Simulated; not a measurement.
AlP: Cu interstitial

Computed with DFT PBE, scalar-relativistic, plane waves, PAW. Run with 420 eV cutoff, 2×2×2 k-mesh, shifted by half a step, Gaussian smearing of 0.01 eV, collinear spin.

Host crystal, relaxed:

```
CELL_PARAMETERS angstrom
3.88762 0.00000 0.00000
-1.94381 3.36678 0.00000
0.00000 0.00000 6.38084
ATOMIC_POSITIONS crystal
Al 0.33333 0.66667 0.00005
Al 0.66667 0.33333 0.50005
P 0.33333 0.66667 0.37495
P 0.66667 0.33333 0.87495
```

Supercell of 36 atoms, rows in host cell vectors: 1 -1 1; 1 2 1; -2 -1 1. Atoms relax at the host's cell from a start displaced at random by 0.06 Å near the defect, so other minima may exist. The cell is small, so energies carry finite-size errors of tenths of an eV. The host's Kohn–Sham gap is 1.96 eV. Atoms are taken from and returned to the elements' standard states. Charged cells are corrected for image charges with the computed static dielectric tensor (mean 10.5) and aligned with the host's potential at far atoms (alignment terms reach 0.27 eV). No band-filling term is added, and the Fermi level counts from the host's valence band top.

Starting moments were lost in some runs.

Defect: Cu interstitial set at (0.000, 0.000, 0.429) of the host cell. In charge 0 some atom moved by up to 1.1 Å, so the relaxed defect can differ in kind from the start. Before relaxation its nearest neighbours are 3 P at 2.27 Å, 3 Al at 2.29 Å.

```tsv
charge	E_f at the valence band top (eV)	over the neutral state (eV)	moment (μB)	largest move (Å)	atoms near the site
+1	0.46	-1.49	0.00	0.47	3 P at 2.29 Å, 3 Al at 2.54 Å
0	1.95	0.00	0.50	1.06	3 P at 2.39 Å, 3 Al at 2.75 Å, 2 Al at 2.77 Å, 1 Al at 2.78 Å
```

Among the charges computed the stable one is +1 at the valence band top, changing to 0 at 1.49 eV. In charge 0 the cell has partly filled bands: a level of the defect may be part filled, the carrier may sit in the host's bands, or levels may cross between the k points, so transitions that involve it are doubtful. Other sites of the defect weren't tried. Fractional moments come from partly filled bands of the small cell.

Time and hardware: 6 of the runs behind this took 1.9 s to 5.4 min of wall time each (median 8.6 s), on 1 to 4 threads of AMD EPYC 7R43 (Zen 3) or Arm Neoverse V2 (where recorded). Of these: PBE single point (36 atoms), 12 s on 4 threads; PBE relaxation (2 runs, 37 atoms), 4.5 to 5.4 min each on 4 threads. Launch command of the longest: `dft run input.yaml --threads 4 --pin off --max-ram 10240MiB --backend cpu --events-out ev --progress --plain --runs-dir out`. This isn't a like-for-like benchmark. Some machines were shared, and the program was a development build.
